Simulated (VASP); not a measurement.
A run of VASP 6.6.1:

Contents of INCAR:

```
SYSTEM = BeTe
  PREC = Accurate
  ENCUT = 520
  EDIFF = 1E-7
  ISMEAR = 0
  SIGMA = 0.02
  LREAL = .FALSE.
  LASPH = .TRUE.
  NELM = 60
  ALGO = Fast
  ISIF = 2
  LWAVE = .FALSE.
  LCHARG = .TRUE.
  GGA = PS
  LELF = .TRUE.
  LVHAR = .TRUE.
  NBANDS = 16
```

File KPOINTS:

```
regular mesh
0
G
  9 9 4
  0 0 0
```

File POSCAR:

```
BeTe
1.0
    3.9966375506      0.0000000000      0.0000000000
   -1.9983187753      3.4611896486      0.0000000000
    0.0000000000      0.0000000000      6.5867710000
Be Te
2 2
Direct
    0.6666666700      0.3333333300      0.5004330000
    0.3333333300      0.6666666700      0.0004330000
    0.6666666700      0.3333333300      0.8745680000
    0.4271622037      0.6666666700      0.3745680000
```

Potentials or basis: VASP PAW PBE potentials, release 64 (Be, Te).

Run with:

```console
$ cat potpaw_PBE.64/Be/POTCAR potpaw_PBE.64/Te/POTCAR > POTCAR
$ mpirun -np 1 vasp_std > vasp.out
```

Hardware: 1 thread of Intel(R) Xeon(R) 6975P-C (Granite Rapids) (shared host).

Task: Estimate the wall time of this run.

Result: Run time: 98 s on 1 thread of Intel(R) Xeon(R) 6975P-C (Granite Rapids) (shared host), peak memory 0.36 GiB. Counts: scf iterations 14, k points 163.
